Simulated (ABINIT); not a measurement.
# LuTe (Fm-3m) in ABINIT: optical spectrum with RPBE

Aim: the optical spectrum of LuTe with RPBE.

Everything below comes from runs of ABINIT 10.8.3 (patched build). Logs are shortened: lines on timing, memory, paths and dates and some standing lists are left out, and cuts for length are marked. The log counts tension as positive stress, the text compression.

## 1. The cell of the first run

It takes space group Fm-3m (No. 225, cubic). Conventional cell: a = 6.039 Å, b = 6.039 Å, c = 6.039 Å, α = 90.00°, β = 90.00°, γ = 90.00°. Lu (site symmetry m-3m) is surrounded by 6 Te at 3.02 Å. Te (site symmetry m-3m) has 6 Lu at 3.02 Å as nearest neighbours.

## 2. Optical spectrum, RPBE (volume scaled by 1.04)

Contents of run.abi:

```
# Datasets
ndtset 3

# Pseudopotentials
pp_dirpath "./"
pseudos "Lu.upf, Te.upf"

# Structure
structure "poscar:POSCAR"
natom 2
chkprim 0
chksymtnons 0
tolsym 1.0e-6

# Plane-wave basis
ecut 34.0

# k points
ngkpt 6 6 6
nshiftk 4
shiftk
     0.5000000000     0.5000000000     0.5000000000
     0.5000000000     0.0000000000     0.0000000000
     0.0000000000     0.5000000000     0.0000000000
     0.0000000000     0.0000000000     0.5000000000
istwfk *1

# Exchange and correlation
ixc 15

# Bands and occupations
occopt 3
tsmear 0.05 eV

# SCF cycle
nstep 80

# Output
iomode 3
prteig 0
prtebands 0

# Dataset 1: ground state
nband1 18
tolvrs1 1.0e-12
prtden1 1
prtwf1 0
kptopt1 1

# Dataset 2: empty bands at fixed density
iscf2 -3
getden2 1
nband2 26
nbdbuf2 4
tolwfr2 1.0e-12
nstep2 120
prtden2 0
kptopt2 1

# Dataset 3: wave functions and velocity matrix elements in the full zone
optdriver3 8
wfk_task3 "wfk_optics_fullbz"
getwfk3 2
nband3 22
kptopt3 1
prtevk3 1
inclvkb3 2
```

Contents of POSCAR:

```
LuTe
1.0
    0.0000000000      3.0197216031      3.0197216031
    3.0197216031      0.0000000000      3.0197216031
    3.0197216031      3.0197216031      0.0000000000
Lu Te
1 1
Direct
    0.0000000000      0.0000000000      0.0000000000  Lu
    0.5000000000      0.5000000000      0.5000000000  Te
```

Contents of optic.abi:

```
&FILES
 ddkfile_1 = 'runo_DS3_1_EVK.nc',
 ddkfile_2 = 'runo_DS3_2_EVK.nc',
 ddkfile_3 = 'runo_DS3_3_EVK.nc',
 wfkfile = 'runo_DS3_WFK.nc'
/
&PARAMETERS
 broadening = 0.001837,
 domega = 0.002,
 maxomega = 0.8,
 scissor = 0.000000,
 tolerance = 0.002
/
&COMPUTATIONS
 num_lin_comp = 1,
 lin_comp = 11,
 num_nonlin_comp = 0
/
```

Potentials or basis: PseudoDojo NC SR PBE v0.4 lanthanides 3+ (4f in core; v0.4.1 standard for the other elements).

Launch:

```sh
> abinit run.abi > log 2>&1
> optic optic.abi > optic.log 2>&1
```

run.abo:

```text
.Version 10.8.3 of ABINIT
 DATASET    1 : space group Fm -3 m (#225); Bravais cF (face-center cubic)
================================================================================
 Values of the parameters that define the memory need for DATASET  1.
     intxc =       0    ionmov =       0      iscf =       7    lmnmax =       7
     lnmax =       7     mgfft =      45  mpssoang =       4    mqgrid =    3001
     natom =       2  nloc_mem =       1    nspden =       1   nspinor =       1
    nsppol =       1      nsym =      48    n1xccc =    2501    ntypat =       2
    occopt =       3   xclevel =       2
       mpw =        3544          nfft =       91125          nkpt =          28
================================================================================
================================================================================
[... 13 lines left out ...]
 DATASET    3 : space group Fm -3 m (#225); Bravais cF (face-center cubic)
================================================================================
 Values of the parameters that define the memory need for DATASET  3.
     intxc =       0    ionmov =       0      iscf =       7    lmnmax =       7
     lnmax =       7     mgfft =      45  mpssoang =       4    mqgrid =    3001
     natom =       2  nloc_mem =       1    nspden =       1   nspinor =       1
    nsppol =       1      nsym =      48    n1xccc =    2501    ntypat =       2
    occopt =       3   xclevel =       2
       mpw =        3544          nfft =       91125          nkpt =          28
================================================================================
================================================================================

--------------------------------------------------------------------------------
------------- Echo of variables that govern the present computation ------------
--------------------------------------------------------------------------------
 -outvars: echo values of preprocessed input variables --------
            acell      1.0000000000E+00  1.0000000000E+00  1.0000000000E+00 Bohr
              amu      1.74967000E+02  1.27600000E+02
          chkprim           0
      chksymtnons           0
             ecut      3.40000000E+01 Hartree
           getden1          0
           getden2          1
           getden3          0
           getwfk1          0
           getwfk2          0
           getwfk3          2
             iscf1          7
             iscf2         -3
             iscf3          7
              ixc          15
           jdtset        1    2    3
         kptrlatt        6   -6    6     -6    6    6     -6   -6    6
          kptrlen      6.84773617E+01
            natom           2
            nband1         18
            nband2         26
            nband3         22
           nbdbuf1          0
           nbdbuf2          4
           nbdbuf3          0
           ndtset           3
            ngfft          45      45      45
             nkpt          28
            nstep1         80
            nstep2        120
            nstep3         80
             nsym          48
           ntypat           2
           occopt           3
        optdriver1          0
        optdriver2          0
        optdriver3          8
           prtden1          1
           prtden2          0
           prtden3          1
        prtebands           0
           prteig           0
           prtevk1          0
           prtevk2          0
           prtevk3          1
            prtwf1          0
            prtwf2          1
            prtwf3          1
            rprim      0.0000000000E+00  5.7064468063E+00  5.7064468063E+00
                       5.7064468063E+00  0.0000000000E+00  5.7064468063E+00
                       5.7064468063E+00  5.7064468063E+00  0.0000000000E+00
           shiftk      5.00000000E-01  5.00000000E-01  5.00000000E-01
          spgroup         225
           tolsym      1.00000000E-06
           tolvrs1     1.00000000E-12
           tolvrs2     0.00000000E+00
           tolvrs3     0.00000000E+00
           tolwfr1     0.00000000E+00
           tolwfr2     1.00000000E-12
           tolwfr3     0.00000000E+00
           tsmear      1.83746611E-03 Hartree
            typat      1  2
         wfk_task1          0
         wfk_task2          0
         wfk_task3          7
           xangst      0.0000000000E+00  0.0000000000E+00  0.0000000000E+00
[... 212 lines left out ...]
iteration_state: {dtset: 2, }
solver: {iscf: -3, nstep: 120, nline: 4, wfoptalg: 0, }
tolerances: {tolwfr: 1.00E-12, }
...

     iter   Etot(hartree)      deltaE(h)  residm     vres2
 Non-SCF case, kpt    1 ( -0.08333 -0.16667  0.00000), residuals and eigenvalues=
  3.29E-13  9.79E-13  7.97E-14  6.70E-13  7.10E-13  3.91E-13  4.63E-13  5.74E-13
  6.15E-13  5.99E-13  2.07E-13  3.13E-13  9.20E-13  2.32E-13  6.94E-13  3.67E-13
  1.03E-13  8.32E-13  2.98E-13  5.68E-13  6.94E-13  7.10E-13  4.39E-13  6.52E-09
  1.83E-07  7.14E-08
 -1.8207E+00 -1.1059E+00 -1.1058E+00 -1.1048E+00 -1.1048E+00 -1.1048E+00
 -7.4158E-01 -7.4120E-01 -7.4112E-01 -1.9471E-01  1.5317E-01  1.8980E-01
  1.9302E-01  2.8819E-01  3.1770E-01  3.1906E-01  3.4036E-01  3.4848E-01
  4.1026E-01  5.3105E-01  5.8061E-01  6.1475E-01  6.2609E-01  7.0035E-01
  7.4863E-01  7.5927E-01
 prteigrs : prtvol=0 or 1, do not print more k-points.

--- !ResultsGS
iteration_state: {dtset: 2, }
comment   : Summary of ground state results
lattice_vectors:
- [  0.0000000,   5.7064468,   5.7064468, ]
- [  5.7064468,   0.0000000,   5.7064468, ]
- [  5.7064468,   5.7064468,   0.0000000, ]
lattice_lengths: [   8.07013,    8.07013,    8.07013, ]
lattice_angles: [ 60.000,  60.000,  60.000, ] # degrees, (23, 13, 12)
lattice_volume:   3.7164416E+02
convergence: {deltae:  0.000E+00, res2:  0.000E+00, residm:  9.971E-13, diffor:  0.000E+00, }
etotal    :  -1.52324094E+02
entropy   :   0.00000000E+00
fermie    :   3.05054073E-01
cartesian_stress_tensor: null
pressure_GPa: null
xred      :
- [  0.0000E+00,   0.0000E+00,   0.0000E+00, Lu]
- [  5.0000E-01,   5.0000E-01,   5.0000E-01, Te]
cartesian_forces: null
force_length_stats: {min: null, max: null, mean: null, }
...

 Integrated electronic density in atomic spheres:
 ------------------------------------------------
 Atom  Sphere_radius  Integrated_density
    1        2.00000          7.76259136
    2        2.00000         11.94835244
================================================================================

 ----iterations are completed or convergence reached----

 Mean square residual over all n,k,spin=   46.901E-14; max=  99.706E-14
 reduced coordinates (array xred) for    2 atoms
       0.000000000000      0.000000000000      0.000000000000
       0.500000000000      0.500000000000      0.500000000000

 cartesian coordinates (angstrom) at end:
    1      0.00000000000000     0.00000000000000     0.00000000000000
    2      3.01972160310000     3.01972160310000     3.01972160310000
 length scales=  1.000000000000  1.000000000000  1.000000000000 bohr
              =  0.529177210544  0.529177210544  0.529177210544 angstroms
 Eigenvalues (hartree) for nkpt=  28  k points:
 kpt#   1, nband= 26, wtk=  0.02778, kpt= -0.0833 -0.1667  0.0000 (reduced coord)
  -1.82069   -1.10585   -1.10583   -1.10478   -1.10477   -1.10477   -0.74158   -0.74120
  -0.74112   -0.19471    0.15317    0.18980    0.19302    0.28819    0.31770    0.31906
   0.34036    0.34848    0.41026    0.53105    0.58061    0.61475    0.62609    0.70035
   0.74863    0.75927
      occupation numbers for kpt#   1
   2.00000    2.00000    2.00000    2.00000    2.00000    2.00000    2.00000    2.00000
   2.00000    2.00000    2.00000    2.00000    2.00000    1.99979    0.00205    0.00098
   0.00000    0.00000    0.00000    0.00000    0.00000    0.00000    0.00000    0.00000
   0.00000    0.00000
 prteigrs : prtvol=0 or 1, do not print more k-points.

--- !EnergyTerms
iteration_state     : {dtset: 2, }
comment             : Components of total free energy in Hartree
kinetic             :  6.92420800690660E+01
hartree             :  3.24242213465652E+01
xc                  : -3.66859858861359E+01
Ewald energy        : -9.25303892721094E+01
psp_core            :  4.63168165564492E+00
local_psp           : -9.82770219628558E+01
non_local_psp       : -3.11283793583022E+01
internal            : -1.52323793408127E+02
'-kT*entropy'       : -3.00948842548040E-04
total_energy        : -1.52324094356970E+02
...

--- !EnergyTermsDC
iteration_state     : {dtset: 2, }
comment             : '"Double-counting" decomposition of free energy'
band_energy         : -1.84362765020144E+01
Ewald energy        : -9.25303892721094E+01
psp_core            :  4.63168165564492E+00
xc_dc               : -4.59888093655006E+01
internal            : -1.52323793483979E+02
'-kT*entropy'       : -3.00948842548040E-04
total_energy_dc     : -1.52324094432822E+02
...

================================================================================
== DATASET  3 ==================================================================

--- !DatasetInfo
iteration_state: {dtset: 3, }
dimensions: {natom: 2, nkpt: 28, mband: 22, nsppol: 1, nspinor: 1, nspden: 1, mpw: 3544, }
cutoff_energies: {ecut:  34.0, pawecutdg:  -1.0, }
electrons: {nelect:   2.70000000E+01, charge:   0.00000000E+00, occopt:   3.00000000E+00, tsmear:   1.83746611E-03, }
meta: {optdriver: 8, wfk_task: 7, }
...

 mkfilename : getwfk/=0, take file _WFK from output of DATASET   2.

 Exchange-correlation functional for the present dataset will be:
  GGA: RPBE functional - ixc=15
  Hammer, L. B. Hansen, and J. K. Norskov, PRB 59, 7413 (1999)

--------------------------------------------------------------------------------

 Computation of velocity matrix elements (DDK)

 Parameters extracted from the Abinit header:
    ecut:     34.0
    nkpt:    864
    mband:   26
    nsppol:  1
    nspinor: 1
    useylm:  0
    inclvkb: 2
    bmin: 1, bmax: 26
    Computing diagonal and off-diagonal matrix elements
    Between band index bmin: 1, bmax: 26

== END DATASET(S) ==============================================================
================================================================================

 -outvars: echo values of variables after computation  --------
            acell      1.0000000000E+00  1.0000000000E+00  1.0000000000E+00 Bohr
           etotal1    -1.5232409443E+02
           etotal2    -1.5232409443E+02
           etotal3     0.0000000000E+00
            fcart1    -0.0000000000E+00 -0.0000000000E+00 -0.0000000000E+00
                      -0.0000000000E+00 -0.0000000000E+00 -0.0000000000E+00
            fcart3     0.0000000000E+00  0.0000000000E+00  0.0000000000E+00
                       0.0000000000E+00  0.0000000000E+00  0.0000000000E+00
            rprim      0.0000000000E+00  5.7064468063E+00  5.7064468063E+00
                       5.7064468063E+00  0.0000000000E+00  5.7064468063E+00
                       5.7064468063E+00  5.7064468063E+00  0.0000000000E+00
           strten1    -4.1976231830E-05 -4.1976231830E-05 -4.1976231830E-05
                       0.0000000000E+00  0.0000000000E+00  0.0000000000E+00
           strten3     0.0000000000E+00  0.0000000000E+00  0.0000000000E+00
                       0.0000000000E+00  0.0000000000E+00  0.0000000000E+00
           xangst      0.0000000000E+00  0.0000000000E+00  0.0000000000E+00
                       3.0197216031E+00  3.0197216031E+00  3.0197216031E+00
             xred      0.0000000000E+00  0.0000000000E+00  0.0000000000E+00
                       5.0000000000E-01  5.0000000000E-01  5.0000000000E-01
 Calculation completed.
```

Wall time 4.1 min (1 thread of Arm Neoverse V1, shared host); peak memory 1.4 GiB.

Results:

| Item | Value |
| --- | --- |
| Free energy | -4144.9498 eV |
| Pressure | 1.2 GPa |

Dielectric function (mean over the directions given):
```tsv
energy (eV)	real part	imaginary part
0.33	-12.64	8.91
0.76	10.76	5.77
1.31	4.75	2.23
1.74	14.04	9.32
2.29	4.12	1.82
2.83	7.04	0.88
3.27	11.18	2.42
3.81	7.49	4.57
4.25	8.21	9.50
4.79	4.70	17.73
5.33	0.85	11.99
5.77	-2.61	6.58
6.31	-1.76	6.72
6.75	-0.34	6.97
7.29	-1.19	6.46
7.84	-0.69	3.55
8.27	-3.86	2.42
8.82	-2.96	2.20
9.36	-1.19	2.32
9.80	-1.62	0.99
10.34	-0.29	0.86
10.78	-0.84	0.98
11.32	-0.64	0.66
11.86	-0.66	0.98
12.30	-0.40	1.05
12.84	-0.56	0.77
13.28	-0.37	0.45
13.82	0.16	1.20
14.37	-0.38	0.65
14.80	-0.33	0.45
15.35	-0.02	0.34
15.89	-0.04	0.27
16.33	-0.01	0.24
16.87	0.12	0.24
17.31	0.18	0.08
17.85	0.24	0.13
18.39	0.38	0.05
18.83	0.47	0.05
19.38	0.47	0.05
19.92	0.55	0.01
```

Caveat: the cutoff is short for stress, so the pressure is rough; the intraband (Drude) term is left out; spectra need much finer meshes, so this one isn't converged; independent-particle spectra lack excitons; the potentials were made for another functional, which shifts forces and pressure.
